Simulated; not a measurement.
SrCd:

```xyz
2
Lattice="4.0030 0.0000 0.0000 0.0000 4.0030 0.0000 0.0000 0.0000 4.0030" Properties=species:S:1:pos:R:3 pbc="T T T"
Cd    0.0000    0.0000    0.0000
Sr    2.0015    2.0015    2.0015
```

```yaml
Program: an electronic-structure code
Task: relaxation of cell and atoms
Functional: PBE
Potentials_or_basis: all-electron LAPW, relativistic spinors
Basis_error_allowed: 0.001 eV/atom
k_mesh: 5 × 5 × 5
Occupations: fermi-dirac, width 0.05 eV
Spin: spin-orbit coupling, no magnetisation
```

At the start: volume 32.07 Å³/atom.

Problem. How do energy, volume and symmetry change on relaxing?

Solution. Over 4 steps the energy falls by 3.7 meV/atom and the volume is 33.26 Å³/atom (+3.7 %); space group Pm-3m (No. 221, to 0.05 Å).

Step by step:
```
step  energy change (eV)  largest force (eV/Å)  volume (Å³)
   1              0.0000                0.0000        64.14
   2             -0.0067                0.0000        65.78
   3             -0.0075                0.0000        66.52
   4             -0.0075                0.0000        66.52
```

Final structure:
```
Cd Sr
1.0
     4.05180    0.00000    0.00000
     0.00000    4.05180    0.00000
     0.00000    0.00000    4.05180
Cd Sr
1 1
Cartesian
  0.0000 0.0000 0.0000
  2.0259 2.0259 2.0259
```

Caveat: the k mesh is thin for a metal, which can move the energy by tens of meV per atom.

Run time: the PBE cell relaxation with spin-orbit coupling behind this (2 atoms in its input) took 77 s on one thread of Arm Neoverse V1, with a peak memory of 0.38 GiB. Launch command: `dft run input.yaml --threads 1 --pin off --max-ram 3072MiB --backend cpu --events-out ev --progress --plain --runs-dir out`. The host was shared, and the program was a development build.
